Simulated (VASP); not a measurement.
Crystal: PW.

```
P W
1.0
     5.71700    0.00000    0.00000
     0.00000    3.23800    0.00000
     0.00000    0.00000    6.21900
P W
4 4
Direct
  0.80000 0.75000 0.62000
  0.20000 0.25000 0.38000
  0.70000 0.25000 0.12000
  0.30000 0.75000 0.88000
  0.00000 0.75000 0.17500
  0.00000 0.25000 0.82500
  0.50000 0.25000 0.67500
  0.50000 0.75000 0.32500
```

* Program: VASP 6.6.1
* Task: relaxation of cell and atoms
* Functional: LDA
* Potentials or basis: VASP PAW LDA potentials, release 64 (P, W_sv)
* Cutoff: 600 eV
* k mesh: 8 × 12 × 6
* Occupations: methfessel-paxton, width 0.1 eV
* Spin: no spin polarisation

At the start: pressure 12.5 GPa; volume 14.39 Å³/atom.

Problem. How do energy, volume and symmetry change on relaxing?

Solution. Over 23 steps the energy falls by 301.2 meV/atom and the volume is 14.12 Å³/atom (-1.9 %); space group Pnma (No. 62, to 0.05 Å).

Step by step:
```tsv
step	energy change (eV)	largest force (eV/Å)	pressure (GPa)	volume (Å³)
1	0.0000	2.8095	12.51	115.12
2	0.1217	0.9710	-25.17	134.83
3	-0.7084	1.7359	-9.16	124.00
4	-1.6163	1.1594	-3.54	119.28
5	-1.6845	1.4797	-0.42	117.69
6	-2.1688	0.8600	1.36	114.13
7	-2.1692	0.8717	1.24	114.23
8	-2.2963	0.4017	-4.69	115.74
9	-2.2999	0.4062	-3.88	115.53
10	-2.3145	0.4071	5.42	111.11
11	-2.3503	0.3479	0.98	113.09
12	-2.3874	0.1939	0.36	113.16
13	-2.3963	0.2758	-0.07	113.22
14	-2.4090	0.0387	-0.50	113.16
15	-2.4091	0.0398	-0.48	113.16
16	-2.4082	0.0196	1.09	112.50
17	-2.4096	0.0263	0.11	112.91
18	-2.4097	0.0161	-0.04	112.96
19	-2.4097	0.0127	-0.01	112.95
20	-2.4097	0.0126	-0.01	112.95
21	-2.4097	0.0124	0.00	112.94
22	-2.4097	0.0123	0.01	112.95
23	-2.4098	0.0067	-0.01	112.95
```

Final structure:
```yaml
crystal:
  lattice:
    - [5.66592, 0.00000, 0.00000]
    - [0.00000, 3.21677, 0.00000]
    - [0.00000, 0.00000, 6.19734]
  atoms:
    - { symbol: P, position: [0.81779, 0.75000, 0.56526] }
    - { symbol: P, position: [0.18221, 0.25000, 0.43474] }
    - { symbol: P, position: [0.68221, 0.25000, 0.06526] }
    - { symbol: P, position: [0.31779, 0.75000, 0.93474] }
    - { symbol: W, position: [0.98672, 0.75000, 0.18825] }
    - { symbol: W, position: [0.01328, 0.25000, 0.81175] }
    - { symbol: W, position: [0.51328, 0.25000, 0.68825] }
    - { symbol: W, position: [0.48672, 0.75000, 0.31175] }
```

The LDA cell relaxation behind this (8 atoms in its input) took 23 min (wall time) on 4 MPI ranks of AMD EPYC 9R45 (Zen 5). The command was `mpirun -np 4 vasp_std > vasp.out`. The host was shared, so the time is rough.
